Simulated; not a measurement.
CuPt:

```xyz
2
Lattice="1.3623 0.7865 4.2445 -1.3623 0.7865 4.2445 0.0000 -1.5730 4.2445" Properties=species:S:1:pos:R:3 pbc="T T T"
Pt    0.0000    0.0000    6.3667
Cu    0.0000    0.0000    0.0000
```

The cell comes from a database or a generator and needn't be the stable form of this composition.

Base run:

```yaml
Program: an electronic-structure code
Functional: r2SCAN
Potentials_or_basis: built-in PAW
Cutoff: "500 eV (not typed: the program's choice for these potentials)"
k_mesh: 11 × 11 × 11
Occupations: fermi-dirac, width 0.05 eV
Spin: spin-orbit coupling, no magnetisation
```

Its results: band gap on the k mesh none (metal or under the smearing width); pressure -0.8 GPa.

Task: The run is repeated on the same cell with these changes: spin from spin-orbit coupling, no magnetisation to no spin polarisation; potential files from those of the base run to others of the same set. What comes out?

Result: Band gap on the k mesh none (metal or under the smearing width); pressure -0.4 GPa.

Caveats: the PAW data sets come from PBE, with cores solved anew for the run's functional, which leaves a small shift of forces and pressure; spin-orbit coupling is left out, which moves the levels of the heavy elements (some runs).

Wall times with 2 atoms in the input: r2SCAN band structure, 11 s; r2SCAN band structure with spin-orbit coupling, 83 s. They ran on 2 threads of Arm Neoverse V2. Launch command: `dft run input.yaml --threads 2 --pin off --max-ram 5632MiB --backend cpu --events-out ev --progress --plain --runs-dir out`. This isn't a like-for-like benchmark. The hosts were shared, and the program was a development build.
